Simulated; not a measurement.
YbNi2:

```
CELL_PARAMETERS angstrom
0.00000 3.54950 3.54950
3.54950 0.00000 3.54950
3.54950 3.54950 0.00000
ATOMIC_POSITIONS crystal
Yb 0.75000 0.75000 0.75000
Yb 0.50000 0.50000 0.50000
Ni 0.12500 0.62500 0.12500
Ni 0.12500 0.12500 0.62500
Ni 0.62500 0.12500 0.12500
Ni 0.12500 0.12500 0.12500
```

Base run:

- Program: an electronic-structure code
- Functional: LDA
- Potentials or basis: built-in PAW
- Cutoff: 420 eV
- Density cutoff: 1680 eV
- k mesh: 5 × 5 × 5
- Occupations: fermi-dirac, width 0.05 eV
- Spin: non-collinear spin, ferromagnetic start, spin-orbit coupling
- Starting moments: [[0.577, 0.577, 0.577], [0.577, 0.577, 0.577], [0.577, 0.577, 0.577], [0.577, 0.577, 0.577], [0.577, 0.577, 0.577], [0.577, 0.577, 0.577]] μB

Its results: band gap on the k mesh none (metal or under the smearing width); pressure -10.3 GPa; net moment 0.00 μB per cell.

Question: The run is repeated on the same cell with these changes: functional from LDA to PBEsol. What comes out?

Answer: Band gap on the k mesh none (metal or under the smearing width); pressure -5.2 GPa; net moment 0.15 μB per cell.

PBEsol binds less tightly than LDA, so the same cell stands under more pressure.

Caveats: without U or exact exchange the f levels are misplaced, which can close gaps and shift moments and volumes; the PAW data sets come from PBE, with cores solved anew for the run's functional, which leaves a small shift of forces and pressure.

Not every run made on this cell is shown here.

Wall times with 6 atoms in the input: LDA band structure with spin-orbit coupling, 12 min; PBEsol band structure with spin-orbit coupling, 18 min. They ran on 2 threads of Intel Xeon at 2.5 GHz (Skylake/Cascade Lake). Launch command: `dft run input.yaml --threads 2 --pin off --max-ram 5632MiB --backend cpu --events-out ev --progress --plain --runs-dir out`. This isn't a like-for-like benchmark. The hosts were shared with other jobs. The program was a development build.
